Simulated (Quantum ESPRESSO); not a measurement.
# CuPt (R-3m) in Quantum ESPRESSO: notebook, part 2 of 3

Quantum ESPRESSO 7.5. Earlier steps stand in the parts before.

**3. Band structure, PBEsol**

Input file pw.in:

```
&CONTROL
  calculation = 'scf'
  prefix = 'pwscf'
  outdir = './tmp'
  pseudo_dir = './pseudo'
  tprnfor = .true.
  tstress = .true.
  disk_io = 'low'
/
&SYSTEM
  ibrav = 0
  celldm(1) = 8
  nat = 2
  ntyp = 2
  ecutwfc = 92
  nbnd = 27
  input_dft = 'pbesol'
  occupations = 'smearing'
  smearing = 'fd'
  degauss = 0.00367493
/
&ELECTRONS
  conv_thr = 4d-10
  electron_maxstep = 120
  mixing_beta = 0.5
/
ATOMIC_SPECIES
Pt   195.0840 Pt.upf
Cu    63.5460 Cu.upf
CELL_PARAMETERS alat
  0.3217960218552   0.1857890198441   1.0026071849252
 -0.3217960218552   0.1857890198441   1.0026071849252
  0.0000000000000  -0.3715780396882   1.0026071849252
ATOMIC_POSITIONS crystal
Pt     0.5000000000    0.5000000000    0.5000000000
Cu     0.0000000000    0.0000000000    0.0000000000
K_POINTS automatic
11 11 11 0 0 0
```

Input file bands.in:

```
&CONTROL
  calculation = 'bands'
  prefix = 'pwscf'
  outdir = './tmp'
  pseudo_dir = './pseudo'
  disk_io = 'low'
  verbosity = 'high'
/
&SYSTEM
  ibrav = 0
  celldm(1) = 8
  nat = 2
  ntyp = 2
  ecutwfc = 92
  nbnd = 27
  input_dft = 'pbesol'
  occupations = 'smearing'
  smearing = 'fd'
  degauss = 0.00367493
/
&ELECTRONS
  conv_thr = 1d-08
  electron_maxstep = 120
  mixing_beta = 0.5
  diago_full_acc = .true.
  startingwfc = 'random'
/
ATOMIC_SPECIES
Pt   195.0840 Pt.upf
Cu    63.5460 Cu.upf
CELL_PARAMETERS alat
  0.3217960218552   0.1857890198441   1.0026071849252
 -0.3217960218552   0.1857890198441   1.0026071849252
  0.0000000000000  -0.3715780396882   1.0026071849252
ATOMIC_POSITIONS crystal
Pt     0.5000000000    0.5000000000    0.5000000000
Cu     0.0000000000    0.0000000000    0.0000000000
K_POINTS crystal
60
 0.0000000000  0.0000000000  0.0000000000 1
 0.0625000000  0.0000000000  0.0000000000 1
 0.1250000000  0.0000000000  0.0000000000 1
 0.1875000000  0.0000000000  0.0000000000 1
 0.2500000000  0.0000000000  0.0000000000 1
 0.3125000000  0.0000000000  0.0000000000 1
 0.3750000000  0.0000000000  0.0000000000 1
 0.4375000000  0.0000000000  0.0000000000 1
 0.5000000000  0.0000000000  0.0000000000 1
 0.5000000000  0.0379117699 -0.0379117699 1
 0.5000000000  0.0758235397 -0.0758235397 1
 0.5000000000  0.1137353096 -0.1137353096 1
 0.5000000000  0.1516470795 -0.1516470795 1
 0.5000000000  0.1895588493 -0.1895588493 1
 0.8104411507  0.5000000000  0.1895588493 1
 0.7759476895  0.5000000000  0.2240523105 1
 0.7414542283  0.5000000000  0.2585457717 1
 0.7069607671  0.5000000000  0.2930392329 1
 0.6724673059  0.5000000000  0.3275326941 1
 0.6379738447  0.5000000000  0.3620261553 1
 0.6034803836  0.5000000000  0.3965196164 1
 0.5689869224  0.5000000000  0.4310130776 1
 0.5344934612  0.5000000000  0.4655065388 1
 0.5000000000  0.5000000000  0.5000000000 1
 0.3750000000  0.3750000000  0.3750000000 1
 0.2500000000  0.2500000000  0.2500000000 1
 0.1250000000  0.1250000000  0.1250000000 1
 0.0000000000  0.0000000000  0.0000000000 1
 0.0313435841  0.0000000000 -0.0313435841 1
 0.0626871681  0.0000000000 -0.0626871681 1
 0.0940307522  0.0000000000 -0.0940307522 1
 0.1253743362  0.0000000000 -0.1253743362 1
 0.1567179203  0.0000000000 -0.1567179203 1
 0.1880615044  0.0000000000 -0.1880615044 1
 0.2194050884  0.0000000000 -0.2194050884 1
 0.2507486725  0.0000000000 -0.2507486725 1
 0.2820922566  0.0000000000 -0.2820922566 1
 0.3134358406  0.0000000000 -0.3134358406 1
 0.3447794247  0.0000000000 -0.3447794247 1
 0.6552205753  0.3447794247  0.0000000000 1
 0.6241764603  0.3758235397  0.0000000000 1
 0.5931323452  0.4068676548  0.0000000000 1
 0.5620882301  0.4379117699  0.0000000000 1
 0.5310441151  0.4689558849  0.0000000000 1
 0.5000000000  0.5000000000  0.0000000000 1
 0.6552205753  0.6552205753  0.1895588493 1
 0.6396985178  0.6396985178  0.2206029644 1
 0.6241764603  0.6241764603  0.2516470795 1
 0.6086544027  0.6086544027  0.2826911945 1
 0.5931323452  0.5931323452  0.3137353096 1
 0.5776102877  0.5776102877  0.3447794247 1
 0.5620882301  0.5620882301  0.3758235397 1
 0.5465661726  0.5465661726  0.4068676548 1
 0.5310441151  0.5310441151  0.4379117699 1
 0.5155220575  0.5155220575  0.4689558849 1
 0.5000000000  0.5000000000  0.5000000000 1
 0.5000000000  0.0000000000  0.0000000000 1
 0.6034803836  0.1149264749  0.1149264749 1
 0.7069607671  0.2298529498  0.2298529498 1
 0.8104411507  0.3447794247  0.3447794247 1
```

Potentials or basis: unnamed-code NC SR PBE.

Started as:

```
$ OMP_NUM_THREADS=1 mpirun -n 2 pw.x -nk 2 -in pw.in > pw.out
$ OMP_NUM_THREADS=1 mpirun -n 2 pw.x -nk 2 -in bands.in > bands.out
```

pw.out:

```text
[... set-up lines left out ...]
     Self-consistent Calculation

     iteration #  1     ecut=    92.00 Ry     beta= 0.50
     Davidson diagonalization with overlap
     ethr =  1.00E-02,  avg # of iterations =  4.5

     total energy              =    -639.50577170 Ry
     estimated scf accuracy    <       0.50987201 Ry

     iteration #  2     ecut=    92.00 Ry     beta= 0.50
     Davidson diagonalization with overlap
     ethr =  1.38E-03,  avg # of iterations =  2.0

     total energy              =    -639.60674752 Ry
     estimated scf accuracy    <       0.71798184 Ry

     iteration #  3     ecut=    92.00 Ry     beta= 0.50
     Davidson diagonalization with overlap
     ethr =  1.38E-03,  avg # of iterations =  1.4

     total energy              =    -639.71163255 Ry
     estimated scf accuracy    <       0.04997708 Ry

     iteration #  4     ecut=    92.00 Ry     beta= 0.50
     Davidson diagonalization with overlap
     ethr =  1.35E-04,  avg # of iterations =  2.0

     total energy              =    -639.72131533 Ry
     estimated scf accuracy    <       0.00643240 Ry

     iteration #  5     ecut=    92.00 Ry     beta= 0.50
     Davidson diagonalization with overlap
     ethr =  1.74E-05,  avg # of iterations =  2.4

     total energy              =    -639.72254148 Ry
     estimated scf accuracy    <       0.00133874 Ry

     iteration #  6     ecut=    92.00 Ry     beta= 0.50
     Davidson diagonalization with overlap
     ethr =  3.62E-06,  avg # of iterations =  2.4

     total energy              =    -639.72284898 Ry
     estimated scf accuracy    <       0.00020718 Ry

     iteration #  7     ecut=    92.00 Ry     beta= 0.50
     Davidson diagonalization with overlap
     ethr =  5.60E-07,  avg # of iterations =  1.2

     total energy              =    -639.72285193 Ry
     estimated scf accuracy    <       0.00002921 Ry

     iteration #  8     ecut=    92.00 Ry     beta= 0.50
     Davidson diagonalization with overlap
     ethr =  7.89E-08,  avg # of iterations =  1.9

     total energy              =    -639.72285680 Ry
     estimated scf accuracy    <       0.00000030 Ry

     iteration #  9     ecut=    92.00 Ry     beta= 0.50
     Davidson diagonalization with overlap
     ethr =  8.08E-10,  avg # of iterations =  2.4

     total energy              =    -639.72285674 Ry
     estimated scf accuracy    <       0.00000032 Ry

     iteration # 10     ecut=    92.00 Ry     beta= 0.50
     Davidson diagonalization with overlap
     ethr =  8.08E-10,  avg # of iterations =  1.3

     total energy              =    -639.72285678 Ry
     estimated scf accuracy    <          1.7E-09 Ry

     iteration # 11     ecut=    92.00 Ry     beta= 0.50
     Davidson diagonalization with overlap
     ethr =  4.70E-12,  avg # of iterations =  3.1

     End of self-consistent calculation

     Number of k-points >= 100: set verbosity='high' to print the bands.

     the Fermi energy is    20.0710 ev

!    total energy              =    -639.72285679 Ry
     estimated scf accuracy    <          9.4E-11 Ry
     smearing contrib. (-TS)   =      -0.00070321 Ry
     internal energy E=F+TS    =    -639.72215358 Ry

     The total energy is F=E-TS. E is the sum of the following terms:
     one-electron contribution =    -264.48069702 Ry
     hartree contribution      =     155.98850902 Ry
     xc contribution           =     -93.39333778 Ry
     ewald contribution        =    -437.83662780 Ry

     convergence has been achieved in  11 iterations

     Forces acting on atoms (cartesian axes, Ry/au):

     atom    1 type  1   force =    -0.00000000    0.00000000    0.00000000
     atom    2 type  2   force =    -0.00000000    0.00000000    0.00000000

     Total force =     0.000000     Total SCF correction =     0.000000

     Computing stress (Cartesian axis) and pressure

          total   stress  (Ry/bohr**3)                   (kbar)     P=      -37.80
  -0.00026161   0.00000000   0.00000000          -38.48        0.00        0.00
   0.00000000  -0.00026161   0.00000000            0.00      -38.48        0.00
  -0.00000000  -0.00000000  -0.00024768           -0.00       -0.00      -36.43

=------------------------------------------------------------------------------=
   JOB DONE.
=------------------------------------------------------------------------------=
```

bands.out:

```text
[... set-up lines left out ...]
          k = 0.7591 0.4383 0.2771 (  2746 PWs)   bands (ev):

   -91.9259 -78.0072 -49.3500 -49.3082 -49.2797 -32.5240 -32.1903 -32.0872
    13.6633  14.7865  16.1782  16.8735  17.3014  17.7303  17.7455  18.6375
    18.8073  20.7092  21.1004  23.3267  26.0033  29.6428  31.8117  34.0765
    35.6935  36.7756  36.8726

          k = 0.7413 0.4280 0.3879 (  2746 PWs)   bands (ev):

   -91.9259 -78.0073 -49.3501 -49.3081 -49.2797 -32.5221 -32.1899 -32.0872
    13.6004  14.4809  15.8478  17.1803  17.3962  17.7216  18.3836  18.7998
    19.0896  20.6916  21.0509  22.5724  25.3739  30.3864  31.7078  32.9436
    36.1326  37.9100  38.2914

          k = 0.7235 0.4177 0.4987 (  2744 PWs)   bands (ev):

   -91.9259 -78.0075 -49.3502 -49.3079 -49.2796 -32.5191 -32.1891 -32.0874
    13.5132  14.2533  15.6103  17.1575  17.4077  18.2250  18.7910  19.1317
    19.4684  20.6621  20.9046  21.5777  25.2277  29.9585  32.1262  32.4441
    36.6636  39.4352  39.5030

=------------------------------------------------------------------------------=
   JOB DONE.
=------------------------------------------------------------------------------=
```

Run time: 4.2 min. Hardware: 2 MPI ranks of Arm Neoverse V2, shared host; peak memory 0.32 GiB.

Results:

```yaml
Free_energy: -8703.8729 eV
Pressure: -3.8 GPa
Band_gap_on_the_k_mesh: none (metal or under the smearing width)
```

Levels at the corners of the path, in eV from the Fermi level:
```csv
point,band 15,band 16,band 17,band 18,band 19,band 20,band 21,band 22,band 23,band 24
Γ,-2.49,-1.61,-1.61,-0.21,-0.21,-0.05,5.97,15.40,18.54,18.55
L,-2.02,-1.80,-1.26,0.64,1.04,3.49,6.51,8.83,12.00,15.31
B1,-1.76,-1.65,-1.08,-0.42,3.80,4.37,5.94,5.95,10.72,12.16
B,-1.76,-1.65,-1.08,-0.42,3.80,4.37,5.94,5.95,10.72,12.16
Z,-2.28,-2.28,-1.79,-1.79,-0.93,-0.93,12.57,15.82,15.86,20.81
Γ,-2.49,-1.61,-1.61,-0.21,-0.21,-0.05,5.97,15.40,18.54,18.55
X,-1.79,-1.56,-1.14,-0.51,3.91,4.15,5.66,7.58,8.96,13.44
Q,-1.79,-1.56,-1.14,-0.51,3.91,4.15,5.66,7.58,8.96,13.44
F,-0.96,-0.62,-0.34,-0.05,0.67,1.89,5.27,8.57,11.45,12.45
P1,-1.28,-0.94,-0.60,0.59,0.83,1.51,5.16,9.89,12.06,12.37
Z,-2.28,-2.28,-1.79,-1.79,-0.93,-0.93,12.57,15.82,15.86,20.81
L,-2.02,-1.80,-1.26,0.64,1.04,3.49,6.51,8.83,12.00,15.31
P,-1.28,-0.94,-0.60,0.59,0.83,1.51,5.16,9.89,12.06,12.37
```

Caveat: the potentials were made for another functional, which shifts forces and pressure; spin-orbit coupling is left out, which moves the levels of the heavy elements.

[end of part 2 of 3]
